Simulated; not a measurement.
**Trends among crystals of one structure type (Pm-3m)**

All 4 crystals share space group Pm-3m (No. 221) and the same kinds of sites, 2 atoms in the primitive cell. They are database entries and needn't be the stable phases. The set is a selection: crystals with an unstable lattice, a very soft shear in a metal or doubtful stress slopes were left out. Cells are relaxed by PAW under the functional.

Quantity: elastic moduli (Hill averages, relaxed ions; θ_D from sound speeds over directions). Level: PBEsol, all-electron LAPW, scalar-relativistic.

```tsv
crystal	cell (conventional)	k mesh	smearing (eV)	B (GPa)	G (GPa)	C11 (GPa)	C44 (GPa)	ν	θ_D (K)
TiRu	a = 3.046 Å	16×16×16	0.05	233	112	438	90.3	0.293	488
MgSc	a = 3.564 Å	12×12×12	0.10	?	?	?	?	?	?
ScAl	a = 3.346 Å	14×14×14	0.10	80.4	43.3	96.3	94.4	0.272	421
ScCu	a = 3.209 Å	14×14×14	0.05	98.5	41.6	138	52.1	0.315	360
```

Problem. What did the calculation give for MgSc?

Solution. B = 51.4 GPa, G = 28.5 GPa, C11 = 64.9 GPa, C44 = 55.1 GPa, ν = 0.266, θ_D = 370 K.

Keep in mind: responses of metals move with mesh and smearing; the softest shear constant rests on one k mesh, and a soft shear can herald a distortion on cooling (ScAl).

Cost: 4 timed runs behind this (PBEsol elastic-constant; inputs of 2 atoms) took 79 s to 18 min of wall time each, on one thread of various AMD EPYC, Arm Neoverse and Intel Xeon processors. Launch command: `dft run input.yaml --threads 1 --pin off --max-ram 2560MiB --backend cpu --events-out ev --progress --plain --runs-dir out`. The hosts were shared with other jobs. The program was a development build.
